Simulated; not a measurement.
Coordination and 17O quadrupole coupling in Ba2MgB6O12

Cell: a refined structure from the COD, ions relaxed with PBE at fixed cell.

```
Ba Mg B O
1.0
     3.54700    2.04786    5.57367
    -3.54700    2.04786    5.57367
     0.00000   -4.09572    5.57367
Ba Mg B O
2 1 6 12
Cartesian
  0.0000 0.0000 13.2056
  0.0000 0.0000 3.5154
  0.0000 0.0000 0.0000
  -1.3948 0.3422 6.8843
  0.4011 -1.3790 6.8843
  0.9937 1.0369 6.8843
  1.3948 -0.3422 9.8367
  -0.4011 1.3790 9.8367
  -0.9937 -1.0369 9.8367
  0.8180 -2.6390 6.9081
  1.8764 2.0279 6.9081
  -2.6944 0.6111 6.9081
  -0.8180 2.6390 9.8129
  -1.8764 -2.0279 9.8129
  2.6944 -0.6111 9.8129
  -0.9550 -1.0020 6.8792
  1.3452 -0.3260 6.8792
  -0.3903 1.3280 6.8792
  0.9550 1.0020 9.8418
  -1.3452 0.3260 9.8418
  0.3903 -1.3280 9.8418
```

Atoms are numbered from 1 in the order listed; like atoms form one site, named after its first atom.

Level of theory: DFT, PBE, plane waves and PAW, scalar-relativistic, 420 eV cutoff, Γ-centred 4×4×4 k-points, Fermi–Dirac smearing 0.02 eV.

Q(17O) = -25.58 mb.

Task: Rank these O sites by |C_Q|, smallest first.
A. O10: 1 B at 1.33 Å, 1 Mg at 2.14 Å, angle 121°; also 2 Ba at 2.75–2.88 Å
B. O16: 2 B at 1.41 Å, angle 124°; also 1 Ba at 2.89 Å

Result: A (3.84 MHz, η = 0.35), B (4.82 MHz, η = 0.44).

At O16 V_zz runs parallel to the line that joins its two neighbours (within 1°). Like point charges on the first shell alone (each adding as 1/d³) would give the same order.

The run behind this (21 atoms in its input) took 2.5 min of wall time on one thread of Intel Xeon Platinum 8488C (Sapphire Rapids), with a peak memory of 0.7 GiB. Command: `dft run input.yaml --threads 1 --pin off --max-ram 3072MiB --backend cpu --events-out ev --progress --plain --runs-dir out`. The host was shared with other jobs. The program was a development build.
